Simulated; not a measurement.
**ScAl₃C₃ — ²⁷Al NMR of the central transition**

Cell: a Materials Project structure (computed, not necessarily an observed phase).

```cif
data_ScAl3C3
_symmetry_space_group_name_H-M 'P6_3mc'
_symmetry_Int_Tables_number 186
_cell_length_a 3.3643
_cell_length_b 3.3643
_cell_length_c 16.7856
_cell_angle_alpha 90.000
_cell_angle_beta 90.000
_cell_angle_gamma 120.000
loop_
_atom_site_label
_atom_site_type_symbol
_atom_site_symmetry_multiplicity
_atom_site_Wyckoff_symbol
_atom_site_fract_x
_atom_site_fract_y
_atom_site_fract_z
Sc Sc 2 a 0.0000 0.0000 0.5011
Al3 Al 2 b 0.6667 0.3333 0.8718
Al4 Al 2 b 0.3333 0.6667 0.1300
Al6 Al 2 b 0.6667 0.3333 0.2567
C9 C 2 b 0.6667 0.3333 0.7501
C11 C 2 b 0.3333 0.6667 0.9104
C13 C 2 b 0.3333 0.6667 0.5839
```

One atom of each set is listed.

Computed with an electronic-structure code: DFT, r2SCAN, plane waves and PAW, scalar-relativistic, 500 eV cutoff, Γ-centred 9×9×2 k-points, Fermi–Dirac smearing 0.02 eV.

²⁷Al has I = 5/2 and Q = 146.6 mb (Pyykkö 2018); at 35.2 T its Larmor frequency is ν₀ = 390.8 MHz. Only the quadrupole interaction is simulated: positions count from each site's isotropic chemical shift, and J coupling is left out, as are shift anisotropy and dipolar coupling, which fast spinning averages.

Question: Simulate the second-order pattern (fast magic-angle spinning, Gaussian broadening 0.7 kHz) of site Al6 (3 C at 1.95 Å; also 2 C at 2.58–2.90 Å).

Answer: The calculation gives C_Q = 24.9 MHz and η = 0.00, so ν_Q = 3.74 MHz and the centre of gravity lies at -24.4 ppm (-9.54 kHz).

offset (kHz), height and a bar:
```
   -24.79          0 
   -24.06          1 
   -23.33          4 #
   -22.60          5 #
   -21.87          5 #
   -21.14          5 #
   -20.41          5 #
   -19.68          5 #
   -18.95          5 ##
   -18.22          5 ##
   -17.49          5 ##
   -16.76          6 ##
   -16.03          6 ##
   -15.30         29 #########
   -14.57         78 #######################
   -13.84         52 ###############
   -13.11         41 ############
   -12.38         37 ###########
   -11.65         34 ##########
   -10.92         33 ##########
   -10.19         33 ##########
    -9.46         32 ##########
    -8.73         33 ##########
    -8.00         34 ##########
    -7.27         36 ###########
    -6.54         38 ###########
    -5.81         42 #############
    -5.08         50 ###############
    -4.35         68 #####################
    -3.62        100 ##############################
    -2.89         20 ######
    -2.16          0
```

An axis of threefold or higher order runs through Al6, so V_zz lies along it and η is zero.

With these PAW files V_zz is typically within 2 to 3 % of all-electron values, but misses above 10 % occur on Al. With a gap of 0.4 eV on this mesh, small gradients can still move by 0.1 × 10²¹ V/m² or more as the k-mesh gets denser.

Hardware: 1 thread of Intel Xeon Platinum 8488C (Sapphire Rapids) (x86_64; 32 cores open to the job, memory cap 2.5 GiB, no GPU), a shared host with a load of 0.6 a core. Wall time 40 s, CPU time 40 s, peak memory 0.88 GiB.
